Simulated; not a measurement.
## K₃NaS₂O₈: do the settings matter for the field gradients?

This input was run with an electronic-structure code:

```yaml
crystal:
  lattice:
    - [5.680099612, 0.0, 0.0]
    - [-2.840049806, 4.91911056, 0.0]
    - [0.0, 0.0, 7.309]
  atoms:
    - { symbol: K, position: [0.0, 0.0, 0.0] }
    - { symbol: K, position: [0.6666666667, 0.3333333333, 0.6831] }
    - { symbol: K, position: [0.3333333333, 0.6666666667, 0.3169] }
    - { symbol: Na, position: [0.0, 0.0, 0.5] }
    - { symbol: S, position: [0.6666666667, 0.3333333333, 0.2338] }
    - { symbol: S, position: [0.3333333333, 0.6666666667, 0.7662] }
    - { symbol: O, position: [0.6666666667, 0.3333333333, 0.0316] }
    - { symbol: O, position: [0.3333333333, 0.6666666667, 0.9684] }
    - { symbol: O, position: [0.8073, 0.1927, 0.3018] }
    - { symbol: O, position: [0.8073, 0.6146, 0.3018] }
    - { symbol: O, position: [0.3854, 0.1927, 0.3018] }
    - { symbol: O, position: [0.1927, 0.8073, 0.6982] }
    - { symbol: O, position: [0.6146, 0.8073, 0.6982] }
    - { symbol: O, position: [0.1927, 0.3854, 0.6982] }
kpoints:
  mp_grid: { grid: [4, 4, 3] }
scf:
  occupations: { method: fermi_dirac, width: 0.02 }
hamiltonian:
  xc: pbe
  pseudopotentials: { kind: paw, source: jth }
output:
  forces: true
  stress: true
  populations: true
  efg:
    quadrupole_moments_barn: { K: 0.0603, Na: 0.104, S: -0.0694, O: -0.02558 }
    contact_densities: true
basis:
  ecutwfc: "250 eV"
```

It converged. Of its output the block on the nuclei alone is shown, without the SCF iterations, energies, forces and stress (one atom of each set):

```
--- PAW observables at the nuclei: V_zz in 10²¹ V/m², potentials from the cell's mean, atoms counted from 1 ---
  atom   1  K  V_zz =    -0.632076   η = 0.0000   by run symmetry: allowed   C_q = -0.9216 MHz
            electrostatic potential = -2064.423127 V   contact ρ = 35082.982116 e/Å³
  atom   2  K  V_zz =    +0.447403   η = 0.0000   by run symmetry: allowed   C_q = +0.6523 MHz
            electrostatic potential = -2064.571197 V   contact ρ = 35083.388387 e/Å³
  atom   4  Na V_zz =    +0.062969   η = 0.0000   by run symmetry: allowed   C_q = +0.1583 MHz
            electrostatic potential = -967.906907 V   contact ρ = 5924.020156 e/Å³
  atom   5  S  V_zz =    -1.001182   η = 0.0000   by run symmetry: allowed   C_q = +1.6801 MHz
            electrostatic potential = -1624.208716 V   contact ρ = 19884.931726 e/Å³
  atom   7  O  V_zz =   +11.790749   η = 0.0000   by run symmetry: allowed   C_q = -7.2928 MHz
            electrostatic potential = -614.197094 V   contact ρ = 2165.026364 e/Å³
  atom   9  O  V_zz =   +11.181830   η = 0.0005   by run symmetry: allowed   C_q = -6.9162 MHz
            electrostatic potential = -613.681244 V   contact ρ = 2164.211237 e/Å³
```

(1) Can these gradients be trusted, and how do they compare with a run on standard settings?

## Answers

(1) Not as converged values. Against the standard input the change is `basis.ecutwfc`: not typed → 250 eV; `kpoints.mp_grid.grid`: [5, 5, 4] → [4, 4, 3]; `hamiltonian.pseudopotentials`: {kind: paw} → {kind: paw, source: jth}. A site carries the number of its first atom; V_zz in 10²¹ V/m².

| site | V_zz standard | η standard | V_zz here | η here |
| --- | --- | --- | --- | --- |
| K1 | -0.81 | 0.00 | -0.63 | 0.00 |
| K2 | 0.016 | 0.00 | 0.45 | 0.00 |
| Na | -0.023 | 0.00 | 0.063 | 0.00 |
| S | -0.81 | 0.00 | -1.00 | 0.00 |
| O7 | 13.13 | 0.00 | 11.79 | 0.00 |
| O9 | 12.32 | 0.00 | 11.18 | 0.00 |

The largest change of V_zz is on O7, from 13.13 to 11.79. In per cent, |V_zz| changes by -22 on K, +24 on S, -10 to -9 on O (all sites that start above 0.5). V_zz changes sign on Na (same axis). The changed run reads another set of PAW files. At these positions the changed run has forces up to 5.1 eV/Å, so its atoms aren't at their own equilibrium. Its pressure is 16 GPa, against 6 GPa in the reference run. SCF iterations: 7 and 10. New warnings: cores frozen at nuclei, cutoff below recommended, radial quadrature taken. In the changed run the cutoff of 250 eV lies below the one recommended for these PAW files and the k-mesh is coarser than the standard one, so its values aren't converged ones.

On the reference run: The calculated pressure of 6 GPa (PBE) comes partly from the unrelaxed atoms: it is 2.0 GPa once they are relaxed in the same cell. The largest force is 2.0 eV/Å, so the atoms aren't at the calculated equilibrium and relaxing them would move these values.

Run times: 3 timed runs behind this (inputs of 14 atoms) needed 5.8 to 61 s of wall time each, on one thread of Intel Xeon Platinum 8259CL (Skylake/Cascade Lake). Launch command: `dft run input.yaml --threads 1 --pin off --max-ram 2560MiB --backend cpu --events-out ev --progress --plain --runs-dir out`. The hosts were shared with other jobs. The program was a development build.
